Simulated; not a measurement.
Crystal: SiOs.

```xyz
2
Lattice="2.9378 0.0000 0.0000 0.0000 2.9378 0.0000 0.0000 0.0000 2.9378" Properties=species:S:1:pos:R:3 pbc="T T T"
Os    0.0000    0.0000    0.0000
Si    1.4689    1.4689    1.4689
```

The cell comes from a database or a generator and needn't be the stable form of this composition.

Base run:

- Program: an electronic-structure code
- Functional: PBEsol
- Potentials or basis: all-electron LAPW, scalar-relativistic
- Cutoff: 253 eV (chosen from the basis error)
- Basis error allowed: 0.001 eV/atom
- k mesh: 9 × 9 × 9
- Occupations: gaussian, width 0.1 eV
- Spin: no spin polarisation

Its results: band gap on the k mesh none (metal or under the smearing width); pressure -1.0 GPa.

Task: After a change of settings the same cell gave: band gap on the k mesh none (metal or under the smearing width); pressure -5.7 GPa. Which change was it?
A. functional from PBEsol to LDA; occupations from gaussian, width 0.1 eV to fermi-dirac, width 0.05 eV
B. functional from PBEsol to RPBE; occupations from gaussian, width 0.1 eV to gaussian, width 0.02 eV
C. functional from PBEsol to PBE

Result: A.

Wall times with 2 atoms in the input: LDA single point, 8.7 s; PBEsol single point, 8.8 s; PBE single point, 8.9 s; RPBE single point, 8.9 s. They ran on one thread of Arm Neoverse V1. This isn't a like-for-like benchmark. The hosts were shared, so the times are rough. The program was a development build.
